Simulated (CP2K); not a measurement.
The system is HgS.

```
Hg S
1.0
     4.13778    0.00000    0.00000
     2.06889    3.58342    0.00000
     2.06889    1.19447    3.37848
Hg S
1 1
Direct
  0.00000 0.00000 0.00000
  0.75000 0.75000 0.75000
```

Measurements of this composition are mostly on another form, of space group No. 152.

Base run:

```yaml
Program: CP2K 2026.2
Functional: PBEsol
Potentials_or_basis: POTENTIAL_UZH Hg GTH-PBE-q12, S GTH-PBE-q6; TZVP-MOLOPT-PBE-GTH basis
Density_cutoff: 6123 eV
k_mesh: 8 × 8 × 8
Occupations: fermi-dirac, width 0.05 eV
Spin: no spin polarisation
```

Its results: band gap on the k mesh none (metal or under the smearing width); pressure 2.0 GPa.

Q: The run is repeated on the same cell with these changes: functional from PBEsol to PBE. What comes out?

A: Band gap on the k mesh none (metal or under the smearing width); pressure 5.1 GPa.

PBE binds less tightly than PBEsol, so the same cell stands under more pressure.

Caveats: spin-orbit coupling is left out, which moves the levels of the heavy elements; the basis of atomic orbitals isn't converged, which shifts pressures, moduli and gaps; the potentials were made for another functional, which shifts forces and pressure (some runs).

Wall time of the runs with 2 atoms in the input: PBE band structure, 18 s; PBEsol band structure, 18 s. They ran on 2 threads of Arm Neoverse V2. Launch command: `OMP_NUM_THREADS=2 cp2k.psmp -i hgs_bands.inp -o hgs_bands.out`. This isn't a like-for-like benchmark. The hosts were shared, so the times are rough.
